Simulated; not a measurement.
SnS: the effect of functional

SnS:

```
CELL_PARAMETERS angstrom
0.00000 3.26514 3.26514
3.26514 0.00000 3.26514
3.26514 3.26514 0.00000
ATOMIC_POSITIONS crystal
Sn 0.00000 0.00000 0.00000
S 0.25000 0.25000 0.25000
```

Measurements of this composition are mostly on another form, of space group No. 62.

Alike in all runs:

* Program: an electronic-structure code
* Task: band structure
* Potentials or basis: all-electron LAPW, scalar-relativistic
* Basis error allowed: 0.001 eV/atom
* k mesh: 7 × 7 × 7
* Occupations: fermi-dirac, width 0.05 eV
* Spin: no spin polarisation

One run gave: gap on the mesh 0.32 eV; pressure -1.8 GPa. Which functional did it use?
A. LDA
B. r2SCAN
C. PBEsol

C.

| functional | cutoff | gap on the mesh (eV) | pressure (GPa) |
| --- | --- | --- | --- |
| LDA | 192 eV (chosen from the basis error) | 0.28 | -2.9 |
| PBEsol | 191 eV (chosen from the basis error) | 0.32 | -1.8 |
| r2SCAN | 191 eV (chosen from the basis error) | 0.45 | -0.9 |

Caveats: spin-orbit coupling is left out, which moves the levels of the heavy elements; the mesh misses the band edges, which the band path finds closer together.

Wall times with 2 atoms in the input: LDA band structure, 58 s; PBEsol band structure, 67 s; r2SCAN band structure, 81 s. They ran on one thread of Intel Xeon at 2.5 GHz (Skylake/Cascade Lake). The times give a sense of scale, and aren't a controlled comparison. The hosts were shared with other jobs. The program was a development build.
